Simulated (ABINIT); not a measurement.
ZrTiN2: single point with PBE

Crystal: ZrTiN2.

```
Zr Ti N
1.0
     3.15874    0.00000    0.00000
     0.00000    3.15874    0.00000
     0.00000    0.00000    4.45966
Zr Ti N
1 1 2
Direct
  0.00000 0.00000 0.00000
  0.50000 0.50000 0.50000
  0.50000 0.50000 0.00000
  0.00000 0.00000 0.50000
```

The cell comes from a database or a generator and needn't be the stable form of this composition.

* Program: ABINIT 10.8.3 (patched build)
* Task: single point
* Functional: PBE
* Potentials or basis: JTH PAW PBE v2.0
* Cutoff: 707 eV
* k mesh: 8 × 8 × 6
* Occupations: fermi-dirac, width 0.05 eV
* Spin: no spin polarisation
* Fine-grid cutoff: 1306.15 eV
* Exchange and correlation inside the PAW spheres: full angular mesh (pawxcdev 0, this build's default; the released program takes 1)

```yaml
Pressure: -2.6 GPa
Band_gap_on_the_k_mesh: none (metal or under the smearing width)
Valence_electrons_inside_the_program's_atomic_spheres: Zr 9.11; Ti 10.19; N 2.56, 2.53
```

Stress tensor (GPa, compression positive):
```
-2.84  0.00  0.00
 0.00 -2.84  0.00
 0.00  0.00 -2.21
```

Levels at points of the mesh, in eV from the Fermi level:
| k point | band 13 | band 14 | band 15 | band 16 | band 17 | band 18 | band 19 | band 20 | band 21 |
| --- | --- | --- | --- | --- | --- | --- | --- | --- | --- |
| (0.00, 0.00, 0.00) | -3.07 | -3.07 | -2.29 | -2.29 | -2.23 | -0.47 | -0.47 | -0.43 | 0.78 |
| (0.50, 0.00, 0.00) | -5.51 | -5.29 | -4.68 | -4.04 | 0.62 | 1.11 | 1.34 | 2.18 | 2.38 |
| (0.50, 0.50, 0.00) | -3.54 | -3.04 | -3.04 | -2.97 | -2.97 | -2.60 | 1.51 | 1.89 | 2.05 |
| (0.00, 0.00, 0.50) | -3.28 | -3.28 | -3.13 | -3.13 | -2.19 | -1.74 | 0.84 | 1.33 | 1.33 |
| (0.50, 0.00, 0.50) | -5.72 | -5.67 | -5.03 | -5.02 | 1.33 | 1.46 | 1.63 | 3.41 | 3.59 |
| (0.50, 0.50, 0.50) | -5.23 | -5.21 | -4.28 | -4.28 | 0.53 | 0.53 | 1.67 | 1.67 | 1.90 |

Run time: 66 s on 1 thread of Intel(R) Xeon(R) 6975P-C (Granite Rapids), with other jobs on the host, peak memory 0.18 GiB.
